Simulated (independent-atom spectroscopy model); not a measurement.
SrFeO₂: electron backscattering and penetration

Material: SrFeO₂, density 5.264 g/cm³ (from a cell in the Crystallography Open Database). Simulated by single-scattering Monte Carlo in a thick homogeneous target (6000 tracks per energy, so values carry statistical noise): Dirac partial-wave elastic cross sections of free atoms and continuous slowing down by the Joy-Luo formula, without straggling or secondary electrons. Tracks are followed down to 3 % of the beam energy or 100 eV, whichever is larger.

Beam tilt 0° from the normal.

```tsv
beam (keV)	backscatter coefficient	mean exit energy / beam energy	depth holding 99 % of tracks (nm)	median deposition depth (nm)	radius holding 90 % of exits (nm)
3	0.28	0.69	83	26	41
20	0.28	0.68	1700	560	990
30	0.29	0.68	3400	1100	2000
```

Run: 2.0 s of CPU time on 1 thread of Intel(R) Xeon(R) Processor @ 2.60GHz (shared host), peak memory 0.87 GiB.
